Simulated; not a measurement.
# ZrH: a fit and a missing row

ZrH, P4_2/mmc, a = 3.190 Å, c = 4.991 Å. The structure is a COD entry; whether it is the stable form wasn't checked. The program: PBEsol, PAW, 420 eV, Γ-centred 14×14×8 mesh on 4 atoms, Gaussian smearing 0.10 eV; no spin polarisation. Shape and atoms are relaxed at each volume; pressure is positive in compression.

| V (Å³/atom) | P (GPa) |
| --- | --- |
| 11.174 | 19.56 |
| 11.555 | 13.66 |
| 11.936 | 8.46 |
| 12.317 | 3.94 |
| 12.698 | 0.01 |
| 13.079 | ? |
| 13.460 | -6.37 |
| 13.968 | -9.71 |

Take V0 = 12.698 Å³/atom, count pressures from its P0 = 0.01 GPa, fit the third-order Birch–Murnaghan form to the other rows, and predict the missing pressure.

With the Eulerian strain f = ½[(V0/V)^(2/3) − 1] and y = (P − P0)/[3f(1 + 2f)^(5/2)], the form is the line y = B0 + 1.5 B0 (B0′ − 4) f. Rows (f, y): 0.04449, 118.4; 0.03245, 119.8; 0.02106, 120.6; 0.01026, 121.4; -0.01905, 123.0; -0.03079, 123.4. Means f = 0.009737, y = 121.10; Σ(Δf)² = 0.004323, ΣΔfΔy = -0.2768; the slope is their ratio. y = 121.7 − 64.02 f GPa, so B0 = 121.7 GPa and B0′ = 4 + 2 × (-64.02)/(3 × 121.7) = 3.65. At V = 13.079, f = -0.00976, y = 122.32 and P = -3.40 GPa. The run gave -3.40 GPa, the same to the digits shown.

Wall times with 4 atoms in the input, where recorded: PBEsol fixed-volume relaxation (7 runs), 24 to 27 s each; PBEsol cell relaxation, 38 s. They ran on one thread of Arm Neoverse V2. Each time covers all that its run computed. The hosts were shared with other jobs. The program was a development build.
